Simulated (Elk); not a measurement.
## Compton profiles of MgO (Fm-3m)

```
Mg O
1.0
     0.00000    2.10850    2.10850
     2.10850    0.00000    2.10850
     2.10850    2.10850    0.00000
Mg O
1 1
Direct
  0.00000 0.00000 0.00000
  0.50000 0.50000 0.50000
```

The conventional cell has a = 4.217 Å, b = 4.217 Å, c = 4.217 Å, α = 90.00°, β = 90.00°, γ = 90.00°. Around Mg (atom 1) lie 6 O at 2.11 Å. Around O (atom 2) lie 6 Mg at 2.11 Å.

Level of theory, where no other is named: PBEsol, all-electron APW+lo in Elk 11.2.3 with local patches, scalar-relativistic. k mesh 12×12×12, Fermi-Dirac smearing of 0.027 eV, RKmax 7.5. Cell and positions are as listed in the database, not relaxed.

The momentum density of the 16 electrons in bands (cores left out) is summed up to 8 bohr⁻¹ and integrated over planes: J(p) = ∬ ρ(p) d²p⊥, in electrons a cell per bohr⁻¹, impulse approximation, no correlation correction.

**Question.** What are the directional profiles (Cartesian directions)?

**Answer.** 

| p (bohr⁻¹) | J[100] | J[110] | J[111] |
| --- | --- | --- | --- |
| 0.00 | 5.428 | 5.406 | 5.423 |
| 0.25 | 5.294 | 5.311 | 5.297 |
| 0.50 | 4.839 | 4.841 | 4.882 |
| 0.75 | 4.081 | 4.113 | 4.139 |
| 1.00 | 3.212 | 3.292 | 3.197 |
| 1.25 | 2.462 | 2.364 | 2.362 |
| 1.50 | 1.858 | 1.743 | 1.778 |
| 1.75 | 1.375 | 1.368 | 1.390 |
| 2.00 | 1.044 | 1.110 | 1.103 |
| 2.25 | 0.826 | 0.895 | 0.876 |
| 2.50 | 0.676 | 0.693 | 0.694 |
| 2.75 | 0.566 | 0.546 | 0.553 |
| 3.00 | 0.473 | 0.438 | 0.444 |
| 3.25 | 0.376 | 0.360 | 0.357 |
| 3.50 | 0.287 | 0.291 | 0.286 |
| 3.75 | 0.223 | 0.231 | 0.231 |
| 4.00 | 0.178 | 0.185 | 0.188 |

**Question.** How many electrons have |p| along the first direction under 4 bohr⁻¹, and how large is the anisotropy?

**Answer.** Twice the area under J[100] is 15.20 (the cutoff trims the planes, and the coarse grid in p adds an error of a per cent or so) of 16; the rest lies at higher momentum, in the tails that orthogonality to the cores and any tightly bound shells give, or beyond the cutoff. Against J[100], the largest difference is J[110] − J[100] near p = 1.50, -0.115, or -2.1 % of J(0).

Limits of these numbers: an audit marked the listed cell as up to 0.3 per cent off later refinements; this read-out of Elk was held against a second program or published values on a few crystals only; momentum cutoff trims the tails of tight shells.

The Elk run behind this (2 atoms in its input, one SCF iteration) took 77 s of wall time on one thread of Arm Neoverse N1. The command was `OMP_NUM_THREADS=1 elk`. The host was shared, so the time is rough.
